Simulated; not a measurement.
One input, then a changed one: ZrOs

First run: DFT, r2SCAN, PAW with the program's default frozen-core files, scalar-relativistic.

Command: `dft run input.yaml --threads 1 --pin off --max-ram 2048MiB --backend cpu --events-out ev --progress --plain --runs-dir out` It took 11 s on 1 thread of Intel(R) Xeon(R) Platinum 8488C (Sapphire Rapids) (shared host), peak memory 0.48 GiB.

```yaml
crystal:
  lattice:
    - [3.27648544, 0.0, 0.0]
    - [0.0, 3.27648544, 0.0]
    - [0.0, 0.0, 3.27648544]
  atoms:
    - { symbol: Zr, position: [0.5, 0.5, 0.5] }
    - { symbol: Os, position: [0.0, 0.0, 0.0] }
kpoints:
  mp_grid: { grid: [9, 9, 9] }
scf:
  occupations: { method: fermi_dirac, width: 0.05 }
hamiltonian:
  xc: r2scan
  pseudopotentials: { kind: paw }
output:
  forces: true
  stress: true
  eigenvalues: true
  efg: { contact_densities: true }
  populations: true
```

The cell is Materials Project entry mp-11541, used as a structure alone.

This run: the undistorted cell.

It converges in 7 SCF iterations at a pressure of -0.57 GPa, cutoff 500 eV.

The input is then changed:

```diff
 kpoints:
-  mp_grid: { grid: [9, 9, 9] }
+  mp_grid: { grid: [9, 9, 9], shift: [0.5, 0.5, 0.5] }
 scf:
-  occupations: { method: fermi_dirac, width: 0.05 }
+  occupations: { method: fermi_dirac, width: 0.025 }
 hamiltonian:
   xc: r2scan
-  pseudopotentials: { kind: paw }
+  pseudopotentials: { kind: paw_fr }
 output:
   populations: true
+  write_density: true
+  write_potential: true
+  elf: true
+  volumetric_format: npy
+magnetization:
+  noncollinear: true
+  spin_orbit: true
```

Question: Predict the outcome of the changed run.

Answer: It converges in 9 SCF iterations at a pressure of -0.82 GPa, cutoff 500 eV. More than one line changes, and not each need have an effect.
